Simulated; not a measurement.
Crystal: EuZn2P2.

```xyz
5
Lattice="4.0642 0.0000 0.0000 -2.0321 3.5197 0.0000 0.0000 0.0000 6.9107" Properties=species:S:1:pos:R:3 pbc="T T T"
Eu    0.0000    0.0000    0.0000
Zn    0.0000    2.3465    4.3818
Zn    2.0321    1.1732    2.5289
P     0.0000    2.3465    1.8675
P     2.0321    1.1732    5.0432
```

The cell is a database's computed one.

* Program: an electronic-structure code
* Task: single point
* Functional: PBE
* Potentials or basis: built-in PAW
* Cutoff: 420 eV (not typed: the program's choice for these potentials)
* k mesh: 8 × 8 × 4
* Occupations: fermi-dirac, width 0.05 eV
* Spin: collinear spin, ferromagnetic start
* Starting moments: [7.0, 0.0, 0.0, 0.0, 0.0] μB

On this cell: pressure 0.5 GPa; largest force 0.202 eV/Å; net moment 7.00 μB per cell; site moments Eu +6.73; Zn +0.00; P -0.02 μB; band gap on the k mesh none (metal or under the smearing width).

The same run follows on a disturbed copy (atoms moved at random, drawn with an rms of 0.05 Å):

```
Eu Zn P
1.0
     4.06419    0.00000    0.00000
    -2.03209    3.51969    0.00000
     0.00000    0.00000    6.91073
Eu Zn P
1 2 2
Direct
  0.99415 0.99966 0.00126
  0.33382 0.66413 0.62819
  0.65768 0.33289 0.36414
  0.32828 0.66601 0.27013
  0.66382 0.31719 0.72741
```

Question: What changes?

Answer: The energy (extrapolated to zero smearing) moves by +4.1 meV/atom; pressure 0.7 GPa; largest force 0.427 eV/Å; net moment 7.00 μB per cell; site moments Eu +6.72; Zn +0.00; P -0.02 μB; band gap on the k mesh none (metal or under the smearing width).

Forces on the atoms (eV/Å):
```
Eu   0.077 -0.080 -0.157
Zn   0.031 -0.219  0.225
Zn   0.090  0.000  0.004
P   -0.070 -0.016 -0.332
P   -0.128  0.314  0.260
```

Stress tensor (GPa, compression positive):
```
 0.63 -0.07  0.19
-0.07  1.04  0.01
 0.19  0.01  0.38
```

Caveats: spin-orbit coupling is left out, which moves the levels of the heavy elements; a cell with one magnetic atom can't hold antiferromagnetic order, which such compounds often take; without U or exact exchange the f levels are misplaced, which can close gaps and shift moments and volumes.

Cost: of two timed runs behind this (PBE single point; inputs of 5 atoms), the shorter needed 14 s of wall time and the longer 88 s, on 2 threads of Arm Neoverse V1. Launch command: `dft run input.yaml --threads 2 --pin off --max-ram 5120MiB --backend cpu --events-out ev --progress --plain --runs-dir out`. The hosts were shared with other jobs. The program was a development build.
